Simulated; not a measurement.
LiB: distorted cells

All numbers below come from an electronic-structure code, DFT PBE, scalar-relativistic, plane waves, PAW.

Settings: cutoff 420 eV, Γ-centred mesh 12×12×14 on the computed 4-atom cell, Gaussian smearing of 0.10 eV; no spin polarisation.

Reference cell:

```
CELL_PARAMETERS angstrom
4.00970 0.00000 0.00000
-2.00485 3.47251 0.00000
0.00000 0.00000 3.09538
ATOMIC_POSITIONS crystal
Li 0.33333 0.66667 0.25000
Li 0.66667 0.33333 0.75000
B 0.00000 0.00000 0.25000
B 0.00000 0.00000 0.75000
```

Each variant moves atoms of this cell by the vectors given, if any (Å), and then applies a symmetric strain (tensor components, Cartesian axes). The reference cell isn't relaxed at this level. Energies are per atom at zero smearing, counted from the lowest variant. Pressure is positive in compression.

1. strain (xx yy zz yz xz xy, %) 0.39 0.39 1.89 0.00 0.00 0.00
2. strain (xx yy zz yz xz xy, %) -2.59 -2.59 -1.09 0.00 0.00 0.00
3. strain (xx yy zz yz xz xy, %) -2.38 -2.38 3.62 0.00 0.00 0.00

(1) Order the variants by energy, lowest first.

(2) Order them by pressure, highest first.

Answers

(1) 1 (0.0 meV/atom), 2 (7.5 meV/atom), 3 (22.1 meV/atom).

(2) 2 (5.46 GPa), 1 (-2.42 GPa), 3 (-2.80 GPa).

Timing: 3 timed runs behind this (PBE single point; inputs of 4 atoms) took 3.7 to 4.5 s of wall time each, on one thread (processor not recorded). The program was a development build.
